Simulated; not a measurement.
CrTe2:

```
Te Cr
1.0
     3.86326    0.00000    0.00000
    -1.93163    3.34568    0.00000
     0.00000    0.00000    6.19955
Te Cr
2 1
Direct
  0.66667 0.33333 0.74788
  0.33333 0.66667 0.25212
  0.00000 0.00000 0.50000
```

The cell is a database's computed one.

Base run:

* Program: an electronic-structure code
* Functional: PBE
* Potentials or basis: built-in PAW
* Cutoff: 420 eV (not typed: the program's choice for these potentials)
* k mesh: 8 × 8 × 5
* Occupations: fermi-dirac, width 0.05 eV
* Spin: collinear spin, ferromagnetic start
* Starting moments: [0.0, 0.0, 3.0] μB

Its results: band gap on the k mesh none (metal or under the smearing width); pressure -0.6 GPa; largest force 0.043 eV/Å.

Task: The run is repeated on the same cell with these changes: spin from collinear spin, ferromagnetic start to no spin polarisation. What comes out?

Result: Band gap on the k mesh none (metal or under the smearing width); pressure -4.9 GPa; largest force 0.100 eV/Å.

Caveats: this functional lacks dispersion, which binds the layers, so the pressure and a relaxed spacing across them are unreliable; a cell with one magnetic atom can't hold antiferromagnetic order, which such compounds often take (some runs).

Time and hardware: of two timed runs behind this (PBE single point; inputs of 3 atoms), the shorter took 2.4 s of wall time and the longer 10 s, on 2 threads of Arm Neoverse V1. Launch command: `dft run input.yaml --threads 2 --pin off --max-ram 5632MiB --backend cpu --events-out ev --progress --plain --runs-dir out`. The hosts were shared, so the times are rough. The program was a development build.
